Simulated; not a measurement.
Computed with DFT PBE, scalar-relativistic, plane waves, PAW.

Plane waves to 420 eV, a k mesh through Γ of 12×12×12 on the computed 2-atom cell and Gaussian smearing (0.10 eV); no spin polarisation.

```yaml
crystal:
  lattice:
    - [3.05300, 0.00000, 0.00000]
    - [0.00000, 3.05300, 0.00000]
    - [0.00000, 0.00000, 3.38900]
  atoms:
    - { symbol: Ta, position: [0.50000, 0.50000, 0.50000] }
    - { symbol: Ru, position: [0.03669, 0.00529, 0.10549] }
```

(1) Is this geometry at equilibrium? Which atom feels the largest force?

(2) Give all forces and the stress.

Spin–orbit coupling is left out, which can shift energies with elements as heavy as these.

## Answers

(1) It isn't. Atom 2 (Ru) feels (-0.84, -0.12, -2.84) eV/Å, 2.969 eV/Å in size, and symmetry-related atoms feel the same size.

(2)
```csv
atom,Fx,Fy,Fz
Ta1,0.844,0.124,2.843
Ru2,-0.844,-0.124,-2.843
```
Stress (GPa, compression positive):
```
15.22  0.19  3.83
 0.19 15.91  0.58
 3.83  0.58 14.63
```

Run time: the PBE single point behind this (2 atoms in its input) took 99 s (wall time) on one thread (processor not recorded). Command: `dft run input.yaml --threads 1 --pin off --max-ram 1331MiB --backend cpu --events-out ev --progress --plain --runs-dir out`. The program was a development build.
